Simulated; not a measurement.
Runs of the program on SiO2. Symmetry: R32, No. 155, trigonal system. The conventional cell has a = 7.951 Å, b = 7.951 Å, c = 7.850 Å, α = 90.00°, β = 90.00°, γ = 120.00°. Si (site symmetry 2) is surrounded by 4 O at 1.61 to 1.62 Å. O (site symmetry 2) has 2 Si at 1.61 Å as nearest neighbours. O (site symmetry 2) is surrounded by 2 Si at 1.62 Å. The cell comes from a database or a generator and needn't be the stable form of this composition.

```csv
task,level,cell,k mesh,cutoff (eV),gap on the mesh (eV),pressure (GPa),relaxed volume (Å³/atom),largest force (eV/Å)
single point,PBE,as given,5 × 5 × 5,300,5.67,3.9,-,0.42
single point,PBE,as given,3 × 3 × 3,420,(b),4.1,-,0.42
single point,PBE,as given,9 × 9 × 9,420,5.72,4.1,-,0.42
relaxation of cell and atoms,PBE+D3(BJ),relaxed,5 × 5 × 5,420,5.58,0.0,(a),-
relaxation of cell and atoms,LDA,relaxed,5 × 5 × 5,420,5.58,0.0,15.75,0.01
single point,PBE,as given,5 × 5 × 5,600,5.71,4.1,-,0.42
relaxation of cell and atoms,r2SCAN,relaxed,5 × 5 × 5,500,6.35,0.0,15.93,0.01
```

Alike in all rows: potentials or basis built-in PAW; no spin polarisation; smearing fermi-dirac 0.05 eV.

**Question.** Fill in the values left out.

**Answer.** (a) 16.03; (b) 5.73.

Caveats: odd divisions of the mesh miss points on the zone boundary, where band edges often lie, so the gap on the mesh can be too wide; the plane-wave basis is chosen anew once the cell has moved, so the energies of steps on either side of that aren't comparable (some runs); the PAW data sets come from PBE, with cores solved anew for the run's functional, which leaves a small shift of forces and pressure (some runs); the pressure holds a Pulay correction of +18.3 GPa for the finite cutoff (some runs); the cutoff lies under the one recommended for these potentials (some runs).

A k mesh can miss the band edges.

Wall-clock times with 9 atoms in the input: PBE single point (4 runs), 0.99 to 13 s each; LDA cell relaxation, 17 s; PBE+D3(BJ) cell relaxation, 24 s; r2SCAN cell relaxation, 26 s. They ran on 4 threads of Arm Neoverse V1. Launch command: `dft run input.yaml --threads 4 --pin off --max-ram 11264MiB --backend cpu --events-out ev --progress --plain --runs-dir out`. Each time covers all that its run computed. The hosts were shared with other jobs. The program was a development build.
